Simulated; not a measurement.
Crystal: Zn2SeS.

```
Se Zn S
1.0
     3.90929    0.00000    0.00000
     0.00000    3.90929    0.00000
     0.00000    0.00000    5.52212
Se Zn S
1 2 1
Direct
  0.00000 0.00000 0.50000
  0.00000 0.50000 0.23694
  0.50000 0.00000 0.76306
  0.50000 0.50000 0.00000
```

The cell comes from a database or a generator and needn't be the stable form of this composition.

Base run:

| Item | Value |
| --- | --- |
| Program | unnamed code |
| Functional | r2SCAN |
| Potentials or basis | all-electron LAPW, scalar-relativistic |
| Cutoff | 292 eV (chosen from the basis error) |
| Basis error allowed | 0.002 eV/atom |
| k mesh | 7 × 7 × 5 |
| Occupations | fermi-dirac, width 0.05 eV |
| Spin | no spin polarisation |

Its results: band gap on the k mesh 2.18 eV, direct; pressure 0.1 GPa; largest force 0.006 eV/Å.

Q: The run is repeated on the same cell with these changes: functional from r2SCAN to PBEsol. What comes out?

A: Band gap on the k mesh 1.49 eV, direct; pressure -1.2 GPa; largest force 0.006 eV/Å.

r2SCAN gives the wider gap, since meta-GGAs in the generalised Kohn-Sham scheme recover part of the derivative discontinuity.

Wall-clock times with 4 atoms in the input: PBEsol band structure, 44 s; r2SCAN band structure, 49 s. They ran on 2 threads of Arm Neoverse V2. Each time covers all that its run computed. The hosts were shared, and the program was a development build.
